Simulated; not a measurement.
# BeNi: moment against volume, part 2 of 2

Aim: scale the cell of BeNi and follow its moments, with and without spin polarisation. Methods of the runs shown: LAPW and crystal datasets. Companion runs by PAW are cited. Its runs: free moments (LAPW); volume scaled by 0.66 (LAPW); volume scaled by 0.8 (LAPW); volume scaled by 0.8, no spin polarisation (LAPW); volume scaled by 0.92 (LAPW); volume scaled by 0.96 (LAPW and crystal datasets); volume scaled by 0.96, no spin polarisation (LAPW); volume scaled by 1.25 (LAPW); volume scaled by 1.25, no spin polarisation (LAPW).

DFT PBE; a Materials Project cell. «Crystal datasets» are all-electron PAW datasets made for this crystal. The steps go on from the part before.

### 9 Volume scaled by 0.96, no spin polarisation, LAPW

File input.yaml:

```yaml
crystal:
  lattice:
    - [2.5520358501, 0.0, 0.0]
    - [0.0, 2.5520358501, 0.0]
    - [0.0, 0.0, 2.5520358501]
  atoms:
    - { symbol: Be, position: [0.0, 0.0, 0.0] }
    - { symbol: Ni, position: [0.5, 0.5, 0.5] }
kpoints:
  mp_grid: { grid: [13, 13, 13] }
scf:
  occupations: { method: fermi_dirac, width: 0.03 }
  lower_state_search: "off"
hamiltonian:
  xc: pbe
  pseudopotentials: { kind: all_electron, lapw: { basis_error: 0.001 } }
output:
  forces: true
  stress: true
  eigenvalues: false
```

Launch:

```sh
$ dft run input.yaml --threads 1 --pin off --max-ram 3072MiB --backend cpu --events-out ev --progress --plain --runs-dir out
```

Log, shortened:

```text
settings of this run that can trade accuracy for cost: output.eigenvalues: false. Do not mix this run's numbers with those of runs without the same settings; the input reference describes each key
LAPW: plane waves up to 8.760 Å⁻¹, error target 1.0e-3 eV per atom; small_component_spin mean_spin; Be in spheres of 0.934 Å, 4 of its electrons in bands, Dirac shells []; Ni in spheres of 1.276 Å, 18 of its electrons in bands, Dirac shells []
[...]
Pseudopotentials: kind: all_electron
Pseudopotential: Be, LAPW, valence charge 4, Koelling and Harmon's equation, gaussian nucleus
Pseudopotential: Ni, LAPW, valence charge 18, Koelling and Harmon's equation, gaussian nucleus
Functional definition: PBE
[...]
Crystal: 2 atoms, lattice volume = 16.621 Å³
Basis set: ecut = 292.4022308250677 eV, 179 PW (Γ), exchange–correlation at level 2
[...]
the basis was enlarged: its passes take 196.0 KiB over the memory plan, 1 of 1 planned eigensolver slots
[...]
SCF iter   7: F=-41785.652183 eV  HF=-41785.652183 eV  |F-HF|=9.90e-10  |Δ(HF+E_count)|=   1.28e-7  Δρ=1.66e-6  dr2=3.87e-10  ethr=2.70e-10  ⟨swp⟩=2.0  Hψ=3394  notcnv=0
[...]
SCF converged after 7 iterations
Free energy (F): -41785.652183 eV
[...]
E sigma→0 (E₀):  -41785.649969 eV
Entropy (-TS):   -0.004429 eV (-2.214 meV/atom)
Fermi energy:    16.441834 eV
[...]
--- Forces (eV/Å), atoms counted from 1 ---
  atom   1  Be    -0.00000000     0.00000000    -0.00000000
  atom   2  Ni     0.00000000    -0.00000000     0.00000000
[...]
--- Stress (GPa, compression-positive) ---
       14.367395       0.000000       0.000000
        0.000000      14.367395       0.000000
        0.000000       0.000000      14.367395
  P = ⅓ Tr σ = 14.3674 GPa (143.674 kbar)
settings of this run that can trade accuracy for cost: output.eigenvalues: false. Do not mix this run's numbers with those of runs without the same settings; the input reference describes each key
```

Wall time 7.9 s (1 thread of Arm Neoverse V1, shared host); peak memory 0.3 GiB.

In short: pressure 14.37 GPa.

### 10 Volume scaled by 1.25, LAPW

File input.yaml:

```yaml
crystal:
  lattice:
    - [2.7867608299, 0.0, 0.0]
    - [0.0, 2.7867608299, 0.0]
    - [0.0, 0.0, 2.7867608299]
  atoms:
    - { symbol: Be, position: [0.0, 0.0, 0.0] }
    - { symbol: Ni, position: [0.5, 0.5, 0.5], spin: 1.5 }
magnetization:
  spin_polarized: true
kpoints:
  mp_grid: { grid: [13, 13, 13] }
scf:
  occupations: { method: fermi_dirac, width: 0.03 }
  lower_state_search: "off"
hamiltonian:
  xc: pbe
  pseudopotentials: { kind: all_electron, lapw: { basis_error: 0.001 } }
output:
  forces: true
  stress: true
  eigenvalues: false
  populations: true
```

Launch:

```sh
$ dft run input.yaml --threads 1 --pin off --max-ram 3072MiB --backend cpu --events-out ev --progress --plain --runs-dir out
```

Log, shortened:

```text
settings of this run that can trade accuracy for cost: output.eigenvalues: false. Do not mix this run's numbers with those of runs without the same settings; the input reference describes each key
Be: projections on atomic orbitals take those of the free atom 1s2 2s2, of charge +0.00 (hamiltonian.pseudopotentials.projection_atoms)
Ni: projections on atomic orbitals take those of the free atom 1s2 2s2 2p6 3s2 3p6 3d8 4s2, of charge +0.00 (hamiltonian.pseudopotentials.projection_atoms)
LAPW: plane waves up to 7.888 Å⁻¹, error target 1.0e-3 eV per atom; small_component_spin mean_spin; Be in spheres of 1.020 Å, 4 of its electrons in bands, Dirac shells []; Ni in spheres of 1.393 Å, 18 of its electrons in bands, Dirac shells []
[...]
[... 2 set-up lines as earlier in the session ...]
[...]
Per-site moments (μB) at R_I (Å): [(-0.00028760026008600725, 1.020025242815249), (0.13519635628663984, 1.3933803941870089)]
Free energy (F): -41785.366661 eV
[...]
E sigma→0 (E₀):  -41785.365301 eV
Entropy (-TS):   -0.002721 eV (-1.361 meV/atom)
Fermi energy:    11.764025 eV
[...]
--- Forces (eV/Å), atoms counted from 1 ---
  atom   1  Be    -0.00000000    -0.00000000    -0.00000000
  atom   2  Ni     0.00000000     0.00000000     0.00000000
[...]
--- Stress (GPa, compression-positive) ---
      -23.629954       0.000000       0.000000
        0.000000     -23.629954       0.000000
        0.000000       0.000000     -23.629954
  P = ⅓ Tr σ = -23.6300 GPa (-236.300 kbar)
--- Löwdin populations: 2 sites ---
  site symbol       q [e]    m [muB]
     0     Be      3.0997    -0.0027
     1     Ni     28.0966     0.1415
  spilling = 0.025117 (of n_electrons = 32.000000)
settings of this run that can trade accuracy for cost: output.eigenvalues: false. Do not mix this run's numbers with those of runs without the same settings; the input reference describes each key
```

Run time: 29 s. Hardware: 1 thread of Arm Neoverse V1, shared host; peak memory 0.4 GiB.

In short: total moment 0.13 μB; site moments Be1 0.00, Ni2 0.14 μB; pressure -23.63 GPa.

### 11 Volume scaled by 1.25, no spin polarisation, LAPW

input.yaml, as its differences from that of step 10:

```diff
@@ -7,5 +7,3 @@
     - { symbol: Be, position: [0.0, 0.0, 0.0] }
-    - { symbol: Ni, position: [0.5, 0.5, 0.5], spin: 1.5 }
-magnetization:
-  spin_polarized: true
+    - { symbol: Ni, position: [0.5, 0.5, 0.5] }
 kpoints:
@@ -22,2 +20 @@
   eigenvalues: false
-  populations: true
```

Launch:

```sh
$ dft run input.yaml --threads 1 --pin off --max-ram 3072MiB --backend cpu --events-out ev --progress --plain --runs-dir out
```

Log, shortened:

```text
settings of this run that can trade accuracy for cost: output.eigenvalues: false. Do not mix this run's numbers with those of runs without the same settings; the input reference describes each key
LAPW: plane waves up to 7.888 Å⁻¹, error target 1.0e-3 eV per atom; small_component_spin mean_spin; Be in spheres of 1.020 Å, 4 of its electrons in bands, Dirac shells []; Ni in spheres of 1.393 Å, 18 of its electrons in bands, Dirac shells []
[...]
[... 4 set-up lines as earlier in the session ...]
[...]
Crystal: 2 atoms, lattice volume = 21.642 Å³
Basis set: ecut = 237.04978493385642 eV, 179 PW (Γ), exchange–correlation at level 2
[...]
the basis was enlarged: its passes take 105.8 KiB over the memory plan, 1 of 1 planned eigensolver slots
[...]
SCF iter   7: F=-41785.365410 eV  HF=-41785.365410 eV  |F-HF|=2.17e-8  |Δ(HF+E_count)|=   6.06e-8  Δρ=3.35e-6  dr2=3.45e-9  ethr=2.10e-10  ⟨swp⟩=2.5  Hψ=3560  notcnv=0
[...]
SCF converged after 7 iterations
Free energy (F): -41785.365410 eV
[...]
E sigma→0 (E₀):  -41785.362698 eV
Entropy (-TS):   -0.005423 eV (-2.712 meV/atom)
Fermi energy:    11.779446 eV
[...]
--- Forces (eV/Å), atoms counted from 1 ---
  atom   1  Be    -0.00000000     0.00000000     0.00000000
  atom   2  Ni     0.00000000     0.00000000    -0.00000000
[...]
--- Stress (GPa, compression-positive) ---
      -23.690006      -0.000000       0.000000
       -0.000000     -23.690006       0.000000
        0.000000       0.000000     -23.690006
  P = ⅓ Tr σ = -23.6900 GPa (-236.900 kbar)
settings of this run that can trade accuracy for cost: output.eigenvalues: false. Do not mix this run's numbers with those of runs without the same settings; the input reference describes each key
```

Run time: 7.3 s. Hardware: 1 thread of Arm Neoverse V1, shared host; peak memory 0.3 GiB.

In short: pressure -23.69 GPa.

### 12 All runs together

The PAW rows are taken from companion runs at the same settings.

```
          method  volume ×          start  largest site moment (μB)  total moment (μB)  pressure (GPa)  gain by magnetism (meV/atom)
            LAPW      0.66        moments                      0.00               0.00           205.0                             –
            LAPW       0.8        no spin                         –                  –            77.4                             –
            LAPW       0.8        moments                      0.00               0.00            77.4                           0.0
            LAPW      0.92        moments                      0.00               0.00            25.5                             –
            LAPW      0.96        no spin                         –                  –            14.4                             –
            LAPW      0.96        moments                      0.00               0.00            14.4                           0.0
            LAPW         1        moments                      0.03               0.03             5.3                             –
            LAPW      1.25        no spin                         –                  –           -23.7                             –
            LAPW      1.25        moments                      0.14               0.13           -23.6                           0.6
             PAW      0.66        no spin                         –                  –           205.3                             –
             PAW      0.66        moments                      0.00               0.00           205.3                           0.0
             PAW      0.74        no spin                         –                  –           119.8                             –
             PAW      0.74        moments                      0.00               0.00           119.8                           0.0
             PAW       0.8        no spin                         –                  –            77.6                             –
             PAW       0.8        moments                      0.00               0.00            77.6                           0.0
             PAW      0.86        no spin                         –                  –            47.5                             –
             PAW      0.86        moments                      0.00               0.00            47.5                           0.0
             PAW      0.92        no spin                         –                  –            25.6                             –
             PAW      0.92        moments                      0.00               0.00            25.6                           0.0
             PAW      0.96        no spin                         –                  –            14.5                             –
             PAW      0.96        moments                      0.00               0.00            14.5                           0.0
             PAW         1        no spin                         –                  –             5.4                             –
             PAW         1        moments                      0.03               0.03             5.4                           0.0
             PAW      1.04        no spin                         –                  –            -2.0                             –
             PAW      1.04        moments                      0.06               0.07            -2.0                           0.1
             PAW       1.1        no spin                         –                  –           -10.7                             –
             PAW       1.1        moments                      0.09               0.09           -10.6                           0.2
             PAW       1.1  small moments                      0.09               0.09           -10.6                           0.2
             PAW      1.25        no spin                         –                  –           -23.7                             –
             PAW      1.25        moments                      0.13               0.13           -23.6                           0.5
crystal datasets      0.96        moments                      0.00               0.00            14.4                             –
```

### 13 Results

What follows sums up all 2 parts.

| quantity | value |
| --- | --- |
| total moment at 0.66 (PAW) | 0.00 μB |
| total moment at 1 (PAW) | 0.03 μB |
| total moment at 1.25 (PAW) | 0.13 μB |

**Reading.** By PAW the total moment runs from 0.00 μB at 0.66 of the volume to 0.13 μB at 1.25. The magnetic state is the one reached from the start moments in this cell; it needn't be the ground state.
